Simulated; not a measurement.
## MnHg (Pm-3m) under several functionals

Plane-wave DFT with scalar-relativistic PAW potentials. The same structure was relaxed (cell and atoms, symmetry kept) in separate runs at each level. Spin is collinear.

How do the levels LDA, PBE, PBE+D3(BJ), PBEsol compare?

| level | cutoff (eV) | k mesh | V (Å³/atom) | a (Å) | largest moment (μB) |
| --- | --- | --- | --- | --- | --- |
| LDA | 420 | 12×12×12 | 16.003 | 3.175 | 3.34 |
| PBEsol | 420 | 12×12×12 | 17.000 | 3.240 | 3.67 |
| PBE+D3(BJ) | 420 | 12×12×12 | 17.494 | 3.271 | 3.77 |
| PBE | 420 | 12×12×12 | 18.366 | 3.324 | 3.91 |

The usual order of volumes, LDA < PBEsol < PBE, holds here (16.003, 17.000, 18.366 Å³/atom). As a rule LDA overbinds; PBEsol, built on the gradient expansion of slowly varying densities, lies between LDA and PBE; PBE's stronger gradient term for exchange weakens bonds. Adding D3 to PBE changes the volume by -4.7 %; the term is attractive, so it pulls cells in. In metals the pairwise form ignores screening by the conduction electrons and often pulls in too far.

Spin-orbit coupling is left out, which matters for the bands of heavy elements. Only parallel moments were tried here.

Wall time of the runs with 2 atoms in the input: LDA cell relaxation, 76 s; PBE+D3(BJ) cell relaxation, 76 s; PBE cell relaxation, 1.7 min; PBEsol cell relaxation, 2.8 min. They ran on one thread of Arm Neoverse V1 or Intel Xeon Platinum 8488C (Sapphire Rapids). This isn't a like-for-like benchmark. The hosts were shared with other jobs. The program was a development build.
